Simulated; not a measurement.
Runs of the program on BiAu. The structure is monoclinic, space group C2/m (No. 12). The conventional cell has a = 4.446 Å, b = 4.402 Å, c = 5.706 Å, α = 90.00°, β = 91.66°, γ = 90.00°. Bi (site symmetry 2/m) is surrounded by 2 Au at 2.85 Å and 4 Bi at 3.13 Å. Au (site symmetry 2/m) has 2 Bi at 2.85 Å and 4 Au at 3.13 Å as nearest neighbours. The cell comes from a database or a generator and needn't be the stable form of this composition.

| potentials or basis | cutoff (eV) | gap on the mesh (eV) | pressure (GPa) |
| --- | --- | --- | --- |
| built-in PAW earlier set | 864 | none | 0.2 |
| NC | 1034 | none | 0.2 |
| PseudoDojo standard (PBE files) | 1034 | none | (a) |
| JTH PAW | 1800 | none | 0.2 |
| built-in PAW | 420 | none | 0.1 |
| PseudoDojo stringent (PBE files) | 1197 | none | 0.1 |
| built-in PAW earlier set | 617 | none | 0.2 |
| SPMS NC | 517 | none | 0.3 |

Alike in all rows: task band structure; level PBE; no spin polarisation; cell as given; k mesh 9 × 9 × 5; smearing fermi-dirac 0.05 eV.

Question: Estimate the missing entries.

Answer: (a) 0.0.

Caveats: spin-orbit coupling is left out, which moves the levels of the heavy elements.

A k mesh can miss the band edges, and the runs leave out spin-orbit coupling on Au, Bi.

A gap of «none» marks a metal or a gap under the smearing width.

The runs don't all hold the same shells in valence.

Time and hardware: 8 timed runs behind this (PBE band structure; inputs of 2 atoms) took 7.5 to 54 s of wall time each (median 29 s), on 2 threads of Arm Neoverse V1. Launch command: `dft run input.yaml --threads 2 --pin off --max-ram 5632MiB --backend cpu --events-out ev --progress --plain --runs-dir out`. The hosts were shared, so the times are rough. The program was a development build.
